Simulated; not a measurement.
**EuS under changes of volume**

One of the cells (26.424 Å³/atom); the others are scaled copies at fixed shape and fractional positions:

```
Eu S
1.0
     0.00000    2.97850    2.97850
     2.97850    0.00000    2.97850
     2.97850    2.97850    0.00000
Eu S
1 1
Direct
  0.00000 0.00000 0.00000
  0.50000 0.50000 0.50000
```

```yaml
Program: an electronic-structure code
Functional: r2SCAN
Potentials_or_basis: built-in PAW
Cutoff: "500 eV (not typed: the program's choice for these potentials)"
k_mesh: 8 × 8 × 8
Occupations: fermi-dirac, width 0.05 eV
Spin: collinear spin, ferromagnetic start
Starting_moments: "[7.0, 0.0] μB"
```

| volume (Å³/atom) | energy over the lowest point (meV/atom) | pressure (GPa) | moment (μB per cell) |
| --- | --- | --- | --- |
| 24.838 | 1.65 | 1.1 | 6.98 |
| 25.367 | 0.00 | -0.1 | 6.99 |
| 25.895 | 2.05 | -1.2 | 6.99 |
| 26.424 | 7.39 | -2.1 | 6.99 |
| 26.952 | ? | ? | ? |
| 27.481 | 26.66 | -3.7 | 7.00 |
| 28.009 | 40.04 | -4.4 | 7.00 |

Task: What does the run at 26.952 Å³/atom give?

Result: Energy over the lowest point 15.70 meV/atom; pressure -3.0 GPa; moment 7.00 μB per cell.

Worked out: A Birch-Murnaghan fit of order 3 (a polynomial in V^(-2/3)) to the other rows has its minimum at 25.33 Å³/atom with B0 = V·E''(V) = 54 GPa and B' = 4.1. It gives 15.68 meV/atom at 26.952 Å³/atom, against the run's 15.70, and -dE/dV = -2.9 GPa, against -3.0. A straight line through the other rows of the moment, of slope 0.00576 μB per Å³/atom, gives 7.00 μB, against the run's 7.00.

Energies are extrapolated to zero smearing.

Caveats: the magnetic or orbital state may not be the lowest; a cell with one magnetic atom can't hold antiferromagnetic order, which such compounds often take; without U or exact exchange the f levels are misplaced, which can close gaps and shift moments and volumes; the PAW data sets come from PBE, with cores solved anew for the run's functional, which leaves a small shift of forces and pressure.

Time and hardware: 7 timed runs behind this (r2SCAN single point; inputs of 2 atoms) took 6.1 to 7.8 s of wall time each (median 7.3 s), on 2 threads of Intel Xeon at 2.8 GHz (Skylake/Cascade Lake). Launch command: `dft run input.yaml --threads 2 --pin off --max-ram 5632MiB --backend cpu --events-out ev --progress --plain --runs-dir out`. The hosts were shared, so the times are rough. The program was a development build.
